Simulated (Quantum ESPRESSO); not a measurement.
# In (P6_3/mmc) in Quantum ESPRESSO: further runs

The runs below take In through band structure, single point, equation of state, with PBEsol, LDA.

All numbers are computed with Quantum ESPRESSO 7.5; they aren't measurements. Logs are shortened: lines on timing, memory, paths and dates and some standing lists are left out, and cuts for length are marked.

## 1. The crystal as given

Symmetry: P6_3/mmc, No. 194, hexagonal system. Conventional cell: a = 3.335 Å, b = 3.335 Å, c = 5.509 Å, α = 90.00°, β = 90.00°, γ = 120.00°. In (site symmetry -6m2) is surrounded by 12 In at 3.34 to 3.36 Å.

This isn't the form of In at room conditions, which is tetragonal.

## 2. Band structure, PBEsol

Contents of pw.in:

```
&CONTROL
  calculation = 'scf'
  prefix = 'pwscf'
  outdir = './tmp'
  pseudo_dir = './pseudo'
  tprnfor = .true.
  tstress = .true.
  disk_io = 'low'
/
&SYSTEM
  ibrav = 0
  celldm(1) = 8
  nat = 2
  ntyp = 1
  ecutwfc = 56
  ecutrho = 448
  nbnd = 20
  occupations = 'smearing'
  smearing = 'fd'
  degauss = 0.00367493
/
&ELECTRONS
  conv_thr = 4d-10
  electron_maxstep = 120
  mixing_beta = 0.5
/
ATOMIC_SPECIES
In   114.8180 in_pbesol_v1.4.uspp.F.UPF
CELL_PARAMETERS alat
  0.7878940913546   0.0000000000000   0.0000000000000
 -0.3939470456773   0.6823362986170   0.0000000000000
  0.0000000000000   0.0000000000000   1.3013464125276
ATOMIC_POSITIONS crystal
In     0.6666666667    0.3333333333    0.7500000000
In     0.3333333333    0.6666666667    0.2500000000
K_POINTS automatic
9 9 5 0 0 0
```

Contents of bands.in:

```
&CONTROL
  calculation = 'bands'
  prefix = 'pwscf'
  outdir = './tmp'
  pseudo_dir = './pseudo'
  disk_io = 'low'
  verbosity = 'high'
/
&SYSTEM
  ibrav = 0
  celldm(1) = 8
  nat = 2
  ntyp = 1
  ecutwfc = 56
  ecutrho = 448
  nbnd = 20
  occupations = 'smearing'
  smearing = 'fd'
  degauss = 0.00367493
/
&ELECTRONS
  conv_thr = 1d-08
  electron_maxstep = 120
  mixing_beta = 0.5
  diago_full_acc = .true.
  startingwfc = 'random'
/
ATOMIC_SPECIES
In   114.8180 in_pbesol_v1.4.uspp.F.UPF
CELL_PARAMETERS alat
  0.7878940913546   0.0000000000000   0.0000000000000
 -0.3939470456773   0.6823362986170   0.0000000000000
  0.0000000000000   0.0000000000000   1.3013464125276
ATOMIC_POSITIONS crystal
In     0.6666666667    0.3333333333    0.7500000000
In     0.3333333333    0.6666666667    0.2500000000
K_POINTS crystal
60
 0.0000000000  0.0000000000  0.0000000000 1
 0.0625000000  0.0000000000  0.0000000000 1
 0.1250000000  0.0000000000  0.0000000000 1
 0.1875000000  0.0000000000  0.0000000000 1
 0.2500000000  0.0000000000  0.0000000000 1
 0.3125000000  0.0000000000  0.0000000000 1
 0.3750000000  0.0000000000  0.0000000000 1
 0.4375000000  0.0000000000  0.0000000000 1
 0.5000000000  0.0000000000  0.0000000000 1
 0.4583333333  0.0833333333  0.0000000000 1
 0.4166666667  0.1666666667  0.0000000000 1
 0.3750000000  0.2500000000  0.0000000000 1
 0.3333333333  0.3333333333  0.0000000000 1
 0.2962962963  0.2962962963  0.0000000000 1
 0.2592592593  0.2592592593  0.0000000000 1
 0.2222222222  0.2222222222  0.0000000000 1
 0.1851851852  0.1851851852  0.0000000000 1
 0.1481481481  0.1481481481  0.0000000000 1
 0.1111111111  0.1111111111  0.0000000000 1
 0.0740740741  0.0740740741  0.0000000000 1
 0.0370370370  0.0370370370  0.0000000000 1
 0.0000000000  0.0000000000  0.0000000000 1
 0.0000000000  0.0000000000  0.1250000000 1
 0.0000000000  0.0000000000  0.2500000000 1
 0.0000000000  0.0000000000  0.3750000000 1
 0.0000000000  0.0000000000  0.5000000000 1
 0.0625000000  0.0000000000  0.5000000000 1
 0.1250000000  0.0000000000  0.5000000000 1
 0.1875000000  0.0000000000  0.5000000000 1
 0.2500000000  0.0000000000  0.5000000000 1
 0.3125000000  0.0000000000  0.5000000000 1
 0.3750000000  0.0000000000  0.5000000000 1
 0.4375000000  0.0000000000  0.5000000000 1
 0.5000000000  0.0000000000  0.5000000000 1
 0.4666666667  0.0666666667  0.5000000000 1
 0.4333333333  0.1333333333  0.5000000000 1
 0.4000000000  0.2000000000  0.5000000000 1
 0.3666666667  0.2666666667  0.5000000000 1
 0.3333333333  0.3333333333  0.5000000000 1
 0.3030303030  0.3030303030  0.5000000000 1
 0.2727272727  0.2727272727  0.5000000000 1
 0.2424242424  0.2424242424  0.5000000000 1
 0.2121212121  0.2121212121  0.5000000000 1
 0.1818181818  0.1818181818  0.5000000000 1
 0.1515151515  0.1515151515  0.5000000000 1
 0.1212121212  0.1212121212  0.5000000000 1
 0.0909090909  0.0909090909  0.5000000000 1
 0.0606060606  0.0606060606  0.5000000000 1
 0.0303030303  0.0303030303  0.5000000000 1
 0.0000000000  0.0000000000  0.5000000000 1
 0.5000000000  0.0000000000  0.5000000000 1
 0.5000000000  0.0000000000  0.3750000000 1
 0.5000000000  0.0000000000  0.2500000000 1
 0.5000000000  0.0000000000  0.1250000000 1
 0.5000000000  0.0000000000  0.0000000000 1
 0.3333333333  0.3333333333  0.0000000000 1
 0.3333333333  0.3333333333  0.1250000000 1
 0.3333333333  0.3333333333  0.2500000000 1
 0.3333333333  0.3333333333  0.3750000000 1
 0.3333333333  0.3333333333  0.5000000000 1
```

Potentials or basis: GBRV 1.5 PBEsol.

Launch:

```console
OMP_NUM_THREADS=1 mpirun -n 2 pw.x -nk 2 -in pw.in > pw.out
OMP_NUM_THREADS=1 mpirun -n 2 pw.x -nk 2 -in bands.in > bands.out
```

pw.out:

```text
This program is part of the open-source Quantum ESPRESSO suite
     for quantum simulation of materials; please cite
         "P. Giannozzi et al., J. Phys.:Condens. Matter 21 395502 (2009);
         "P. Giannozzi et al., J. Phys.:Condens. Matter 29 465901 (2017);
         "P. Giannozzi et al., J. Chem. Phys. 152 154105 (2020);
     in publications or presentations arising from this work. More details at

     Message from routine setup:
     using ibrav=0 with symmetry is DISCOURAGED, use correct ibrav instead

     K-points division:     npool     =       2
     Subspace diagonalization in iterative solution of the eigenvalue problem:
     a serial algorithm will be used

     G-vector sticks info
     --------------------
     sticks:   dense  smooth     PW     G-vecs:    dense   smooth      PW
     Sum        1237     613    187                57215    20113    3369

     Using Slab Decomposition

     bravais-lattice index     =            0
     lattice parameter (alat)  =       8.0000  a.u.
     unit-cell volume          =     358.2030 (a.u.)^3
     number of atoms/cell      =            2
     number of atomic types    =            1
     number of electrons       =        26.00
     number of Kohn-Sham states=           20
     kinetic-energy cutoff     =      56.0000  Ry
     charge density cutoff     =     448.0000  Ry
     scf convergence threshold =      4.0E-10
     mixing beta               =       0.5000
     number of iterations used =            8  plain     mixing
     Exchange-correlation= SLA  PW   PSX  PSC
                           (   1   4  10   8   0   0   0)

     celldm(1)=   8.000000  celldm(2)=   0.000000  celldm(3)=   0.000000
     celldm(4)=   0.000000  celldm(5)=   0.000000  celldm(6)=   0.000000

     crystal axes: (cart. coord. in units of alat)
               a(1) = (   0.787894   0.000000   0.000000 )
               a(2) = (  -0.393947   0.682336   0.000000 )
               a(3) = (   0.000000   0.000000   1.301346 )

     reciprocal axes: (cart. coord. in units 2 pi/alat)
               b(1) = (  1.269206  0.732776 -0.000000 )
               b(2) = (  0.000000  1.465553  0.000000 )
               b(3) = (  0.000000 -0.000000  0.768435 )

     PseudoPot. # 1 for In read from file:
     in_pbesol_v1.4.uspp.F.UPF
     Pseudo is Ultrasoft + core correction, Zval = 13.0
     Generated by new atomic code, or converted to UPF format
     Using radial grid of  889 points,  6 beta functions with:
                l(1) =   0
                l(2) =   0
                l(3) =   1
                l(4) =   1
                l(5) =   2
                l(6) =   2
     Q(r) pseudized with  6 coefficients,  rinner =    1.400   1.400   1.400
                                                       1.400   1.400

     atomic species   valence    mass     pseudopotential
     In               13.00   114.81800     In( 1.00)

     24 Sym. Ops., with inversion, found (12 have fractional translation)

   Cartesian axes

     site n.     atom                  positions (alat units)
         1        In     tau(   1) = (   0.3939470   0.2274454   0.9760098  )
         2        In     tau(   2) = (  -0.0000000   0.4548909   0.3253366  )

     number of k points=    36  Fermi-Dirac smearing, width (Ry)=  0.0037
                       cart. coord. in units 2pi/alat
        k(    1) = (   0.0000000   0.0000000   0.0000000), wk =   0.0049383
        k(    2) = (   0.0000000   0.0000000   0.1536870), wk =   0.0098765
        k(    3) = (   0.0000000   0.0000000   0.3073740), wk =   0.0098765
        k(    4) = (   0.0000000   0.1628392   0.0000000), wk =   0.0296296
        k(    5) = (   0.0000000   0.1628392   0.1536870), wk =   0.0592593
        k(    6) = (   0.0000000   0.1628392   0.3073740), wk =   0.0592593
[... 28 lines left out ...]
        k(   35) = (   0.4230687   0.7327765   0.1536870), wk =   0.0197531
        k(   36) = (   0.4230687   0.7327765   0.3073740), wk =   0.0197531

     Dense  grid:    57215 G-vectors     FFT dimensions: (  45,  45,  72)

[... 54 lines left out ...]

     iteration #  9     ecut=    56.00 Ry     beta= 0.50
     Davidson diagonalization with overlap
     ethr =  1.14E-11,  avg # of iterations =  2.3

     End of self-consistent calculation

          k = 0.0000 0.0000 0.0000 (  2551 PWs)   bands (ev):

    -4.7147  -4.6578  -4.6312  -4.6312  -4.6043  -4.6043  -4.5307  -4.5307
    -4.3513  -4.3513   0.4123   5.4329   6.5173  18.2205  18.2205  20.0440
    20.0440  20.1141  20.7110  21.2148

          k = 0.0000 0.0000 0.1537 (  2545 PWs)   bands (ev):

    -4.7064  -4.6598  -4.6420  -4.6420  -4.6140  -4.6140  -4.5002  -4.5002
    -4.3613  -4.3613   0.6262   3.9029   8.4685  17.7331  18.4013  18.4013
    19.9354  19.9354  20.7839  21.1714

          k = 0.0000 0.0000 0.3074 (  2520 PWs)   bands (ev):

    -4.6871  -4.6689  -4.6472  -4.6472  -4.6341  -4.6341  -4.4433  -4.4433
    -4.3926  -4.3926   1.2758   2.3722  11.2522  14.3917  18.8962  18.8962
    19.5189  19.5189  20.8980  21.0502

          k = 0.0000 0.1628 0.0000 (  2545 PWs)   bands (ev):

    -4.7063  -4.6623  -4.6147  -4.5969  -4.5952  -4.5717  -4.5498  -4.5440
    -4.3782  -4.3470   0.6522   5.6351   6.7969  15.8126  17.1214  18.8114
    20.0351  20.5522  20.6038  21.9218

          k = 0.0000 0.1628 0.1537 (  2558 PWs)   bands (ev):

    -4.7010  -4.6573  -4.6373  -4.6125  -4.6100  -4.5817  -4.5095  -4.5073
    -4.3859  -4.3585   0.8672   4.1399   8.7080  16.0153  17.3357  17.8550
    18.5604  19.7948  20.0153  21.3691

          k = 0.0000 0.1628 0.3074 (  2542 PWs)   bands (ev):

    -4.6874  -4.6673  -4.6440  -4.6284  -4.6174  -4.6028  -4.4541  -4.4470
    -4.4109  -4.3931   1.5189   2.6154  11.4690  14.5765  16.6213  17.5630
    17.9591  18.9207  19.8444  20.4666

          k = 0.0000 0.3257 0.0000 (  2563 PWs)   bands (ev):

    -4.7481  -4.6411  -4.6045  -4.6012  -4.5749  -4.5183  -4.5094  -4.4877
    -4.4369  -4.3391   1.3812   6.2558   7.6081  12.4827  15.6772  16.6664
    18.1182  18.6109  19.8601  21.2617

          k = 0.0000 0.3257 0.1537 (  2554 PWs)   bands (ev):

    -4.7405  -4.6511  -4.6462  -4.5792  -4.5710  -4.5024  -4.4986  -4.4891
    -4.4264  -4.3533   1.5980   4.8500   9.4037  12.7099  15.6129  15.9150
    17.9175  18.7566  19.0222  20.6903
[... 139 lines left out ...]
          k = 0.2820 0.6514 0.1537 (  2522 PWs)   bands (ev):

    -4.7277  -4.6941  -4.6420  -4.6009  -4.5680  -4.4757  -4.4281  -4.3940
    -4.3880  -4.3227   5.2275   7.3393   8.5622   9.9076  10.8395  12.7278
    13.3754  15.2442  17.7129  22.6512

          k = 0.2820 0.6514 0.3074 (  2528 PWs)   bands (ev):

    -4.7127  -4.6986  -4.6271  -4.6109  -4.5746  -4.4821  -4.4441  -4.4254
    -4.3479  -4.3194   5.8630   6.8623   8.2759   9.2496  10.7062  11.7008
    15.5188  16.9477  19.5634  20.6372

          k = 0.4231 0.7328 0.0000 (  2514 PWs)   bands (ev):

    -4.7591  -4.5987  -4.5987  -4.5729  -4.5729  -4.5371  -4.4652  -4.3790
    -4.3790  -4.3631   6.5541   6.5541   8.1085  11.7418  11.7418  12.1288
    12.5431  12.5431  15.4724  24.7415

          k = 0.4231 0.7328 0.1537 (  2511 PWs)   bands (ev):

    -4.7243  -4.6494  -4.6494  -4.5330  -4.5330  -4.5318  -4.4714  -4.4019
    -4.3665  -4.3665   6.7534   6.7534   8.3415  10.2116  10.2116  11.3282
    14.4229  14.4229  16.5949  24.1900

          k = 0.4231 0.7328 0.3074 (  2535 PWs)   bands (ev):

    -4.6899  -4.6899  -4.6320  -4.5322  -4.5107  -4.5107  -4.4866  -4.4864
    -4.3459  -4.3459   7.2784   7.2784   8.8424   8.8424   9.0169  10.0652
    16.6611  16.6611  18.8333  21.4062

     the Fermi energy is     9.9290 ev

!    total energy              =    -266.37270382 Ry
     estimated scf accuracy    <          2.9E-10 Ry
     smearing contrib. (-TS)   =      -0.00102331 Ry
     internal energy E=F+TS    =    -266.37168051 Ry

     The total energy is F=E-TS. E is the sum of the following terms:
     one-electron contribution =     -80.13641649 Ry
     hartree contribution      =      61.67725744 Ry
     xc contribution           =     -74.73150045 Ry
     ewald contribution        =    -173.18102101 Ry

     convergence has been achieved in   9 iterations

     Forces acting on atoms (cartesian axes, Ry/au):

     atom    1 type  1   force =     0.00000000   -0.00000000    0.00000000
     atom    2 type  1   force =     0.00000000    0.00000000    0.00000000

     Total force =     0.000000     Total SCF correction =     0.000000

     Computing stress (Cartesian axis) and pressure

          total   stress  (Ry/bohr**3)                   (kbar)     P=      -15.78
  -0.00010218   0.00000000  -0.00000000          -15.03        0.00       -0.00
  -0.00000000  -0.00010218  -0.00000000           -0.00      -15.03       -0.00
   0.00000000   0.00000000  -0.00011755            0.00        0.00      -17.29

=------------------------------------------------------------------------------=
   JOB DONE.
=------------------------------------------------------------------------------=
```

Run time: 29 s. Hardware: 2 MPI ranks of Arm Neoverse V2, shared host; peak memory 0.32 GiB.

Results:

```
Free energy            : -3624.1853 eV
Pressure               : -1.6 GPa
Band gap on the k mesh : none (metal or under the smearing width)
```

Levels at the corners of the path, in eV from the Fermi level:
| point | band 11 | band 12 | band 13 | band 14 | band 15 | band 16 |
| --- | --- | --- | --- | --- | --- | --- |
| Γ | -9.52 | -4.50 | -3.41 | 8.29 | 8.29 | 10.12 |
| M | -4.87 | -4.16 | 0.03 | 0.26 | 0.86 | 2.88 |
| K | -3.37 | -3.37 | -1.82 | 1.81 | 1.81 | 2.20 |
| Γ | -9.52 | -4.50 | -3.41 | 8.29 | 8.29 | 10.12 |
| A | -8.16 | -8.16 | 2.85 | 2.85 | 9.28 | 9.28 |
| L | -3.61 | -3.61 | -2.68 | -2.68 | 5.53 | 5.53 |
| H | -2.48 | -2.48 | -1.36 | -1.36 | -0.43 | -0.43 |
| A | -8.16 | -8.16 | 2.85 | 2.85 | 9.28 | 9.28 |
| L | -3.61 | -3.61 | -2.68 | -2.68 | 5.53 | 5.53 |
| M | -4.87 | -4.16 | 0.03 | 0.26 | 0.86 | 2.88 |
| K | -3.37 | -3.37 | -1.82 | 1.81 | 1.81 | 2.20 |
| H | -2.48 | -2.48 | -1.36 | -1.36 | -0.43 | -0.43 |

Caveat: some levels on the path didn't converge; spin-orbit coupling is left out, which moves the levels of the heavy elements.

## 3. Single point, LDA, 24.95 Å³/atom

Contents of pw.in:

```
&CONTROL
  calculation = 'scf'
  prefix = 'pwscf'
  outdir = './tmp'
  pseudo_dir = './pseudo'
  tprnfor = .true.
  tstress = .true.
  disk_io = 'nowf'
/
&SYSTEM
  ibrav = 0
  nat = 2
  ntyp = 1
  ecutwfc = 56
  ecutrho = 448
  nbnd = 20
  occupations = 'smearing'
  smearing = 'fd'
  degauss = 0.00367493
/
&ELECTRONS
  conv_thr = 4d-10
  electron_maxstep = 120
  mixing_beta = 0.5
/
ATOMIC_SPECIES
In   114.8180 in_lda_v1.4.uspp.F.UPF
CELL_PARAMETERS angstrom
   3.2673945583    0.0000000000    0.0000000000
  -1.6336972791    2.8296466917    0.0000000000
   0.0000000000    0.0000000000    5.3966798754
ATOMIC_POSITIONS crystal
In     0.6666666667    0.3333333333    0.7500000000
In     0.3333333333    0.6666666667    0.2500000000
K_POINTS automatic
9 9 5 0 0 0
```

Potentials or basis: GBRV 1.5 LDA.

Launch:

```console
OMP_NUM_THREADS=1 mpirun -n 2 pw.x -nk 2 -in pw.in > pw.out
```

Run time: 13 s. Hardware: 2 MPI ranks of Arm Neoverse V2, shared host; peak memory 0.32 GiB.

Results (log left out):

```yaml
Free_energy: -3622.2062 eV
Pressure: -0.7 GPa
Band_gap_on_the_k_mesh: none (metal or under the smearing width)
```

## 4. Single point, LDA, 25.48 Å³/atom

Changes to pw.in since step 3:

```diff
@@ -28,5 +28,5 @@
 CELL_PARAMETERS angstrom
-   3.2673945583    0.0000000000    0.0000000000
-  -1.6336972791    2.8296466917    0.0000000000
-   0.0000000000    0.0000000000    5.3966798754
+   3.2904051372    0.0000000000    0.0000000000
+  -1.6452025686    2.8495744376    0.0000000000
+   0.0000000000    0.0000000000    5.4346859154
 ATOMIC_POSITIONS crystal
```

Launch:

```console
OMP_NUM_THREADS=1 mpirun -n 2 pw.x -nk 2 -in pw.in > pw.out
```

It took 13 s on 2 MPI ranks of Arm Neoverse V2, shared host; peak memory 0.32 GiB.

It converged, with:

| Property | Result |
| --- | --- |
| Free energy | -3622.1998 eV |
| Pressure | -1.7 GPa |
| Band gap on the k mesh | none (metal or under the smearing width) |

## 5. Single point, LDA, 26.01 Å³/atom

Changes to pw.in since step 4:

```diff
@@ -28,5 +28,5 @@
 CELL_PARAMETERS angstrom
-   3.2904051372    0.0000000000    0.0000000000
-  -1.6452025686    2.8495744376    0.0000000000
-   0.0000000000    0.0000000000    5.4346859154
+   3.3130983036    0.0000000000    0.0000000000
+  -1.6565491518    2.8692272962    0.0000000000
+   0.0000000000    0.0000000000    5.4721676924
 ATOMIC_POSITIONS crystal
```

Launch:

```console
OMP_NUM_THREADS=1 mpirun -n 2 pw.x -nk 2 -in pw.in > pw.out
```

Run time: 13 s. Hardware: 2 MPI ranks of Arm Neoverse V2, shared host; peak memory 0.32 GiB.

The run converged. Its results:

| Item | Value |
| --- | --- |
| Free energy | -3622.1877 eV |
| Pressure | -2.4 GPa |
| Band gap on the k mesh | none (metal or under the smearing width) |

## 6. Single point, LDA, 26.54 Å³/atom

Changes to pw.in since step 5:

```diff
@@ -28,5 +28,5 @@
 CELL_PARAMETERS angstrom
-   3.3130983036    0.0000000000    0.0000000000
-  -1.6565491518    2.8692272962    0.0000000000
-   0.0000000000    0.0000000000    5.4721676924
+   3.3354847820    0.0000000000    0.0000000000
+  -1.6677423910    2.8886145552    0.0000000000
+   0.0000000000    0.0000000000    5.5091429200
 ATOMIC_POSITIONS crystal
```

Potentials or basis: GBRV 1.5 LDA.

Launch:

```console
OMP_NUM_THREADS=1 mpirun -n 2 pw.x -nk 2 -in pw.in > pw.out
```

Wall time 14 s (2 MPI ranks of Arm Neoverse V2, shared host); peak memory 0.32 GiB.

It converged, with:

* Free energy: -3622.1710 eV
* Pressure: -3.1 GPa
* Band gap on the k mesh: none (metal or under the smearing width)

## 7. Single point, LDA, 27.07 Å³/atom

Changes to pw.in since step 6:

```diff
@@ -28,5 +28,5 @@
 CELL_PARAMETERS angstrom
-   3.3354847820    0.0000000000    0.0000000000
-  -1.6677423910    2.8886145552    0.0000000000
-   0.0000000000    0.0000000000    5.5091429200
+   3.3575747290    0.0000000000    0.0000000000
+  -1.6787873645    2.9077450104    0.0000000000
+   0.0000000000    0.0000000000    5.5456283735
 ATOMIC_POSITIONS crystal
```

Launch:

```console
OMP_NUM_THREADS=1 mpirun -n 2 pw.x -nk 2 -in pw.in > pw.out
```

It took 15 s on 2 MPI ranks of Arm Neoverse V2, shared host; peak memory 0.34 GiB.

It converged, with:

```
Free energy            : -3622.1503 eV
Pressure               : -3.6 GPa
Band gap on the k mesh : none (metal or under the smearing width)
```

## 8. Single point, LDA, 27.60 Å³/atom

Changes to pw.in since step 7:

```diff
@@ -28,5 +28,5 @@
 CELL_PARAMETERS angstrom
-   3.3575747290    0.0000000000    0.0000000000
-  -1.6787873645    2.9077450104    0.0000000000
-   0.0000000000    0.0000000000    5.5456283735
+   3.3793777732    0.0000000000    0.0000000000
+  -1.6896888866    2.9266270006    0.0000000000
+   0.0000000000    0.0000000000    5.5816399564
 ATOMIC_POSITIONS crystal
```

Launch:

```console
OMP_NUM_THREADS=1 mpirun -n 2 pw.x -nk 2 -in pw.in > pw.out
```

Wall time 14 s (2 MPI ranks of Arm Neoverse V2, shared host); peak memory 0.34 GiB.

Results (log left out):

```
Free energy            : -3622.1262 eV
Pressure               : -4.1 GPa
Band gap on the k mesh : none (metal or under the smearing width)
```

## 9. Single point, LDA, 28.13 Å³/atom

Changes to pw.in since step 8:

```diff
@@ -28,5 +28,5 @@
 CELL_PARAMETERS angstrom
-   3.3793777732    0.0000000000    0.0000000000
-  -1.6896888866    2.9266270006    0.0000000000
-   0.0000000000    0.0000000000    5.5816399564
+   3.4009030527    0.0000000000    0.0000000000
+  -1.7004515264    2.9452684395    0.0000000000
+   0.0000000000    0.0000000000    5.6171927618
 ATOMIC_POSITIONS crystal
```

Potentials or basis: GBRV 1.5 LDA.

Launch:

```console
OMP_NUM_THREADS=1 mpirun -n 2 pw.x -nk 2 -in pw.in > pw.out
```

Wall time 13 s (2 MPI ranks of Arm Neoverse V2, shared host); peak memory 0.34 GiB.

It converged, with:

* Free energy: -3622.0990 eV
* Pressure: -4.6 GPa
* Band gap on the k mesh: none (metal or under the smearing width)

## 10. Equation of state, LDA

Potentials or basis: GBRV 1.5 LDA.

This step only gathers the single runs of the series.

What came out:

* Equilibrium volume: 24.66 Å³/atom (rough: see the caveat)
* Bulk modulus at fixed shape and positions: 48 GPa (rough)

Energy against volume, from the lowest point:
```tsv
volume (Å³/atom)	energy (meV/atom)
24.948	0.00
25.478	3.23
26.009	9.26
26.540	17.61
27.071	27.95
27.602	40.02
28.133	53.62
```

Caveat: the minimum lies near or beyond the end of the volumes run; the cell was scaled at fixed shape and fractional positions, which overstates the stiffness of a crystal with free parameters, most of all of layers and chains.
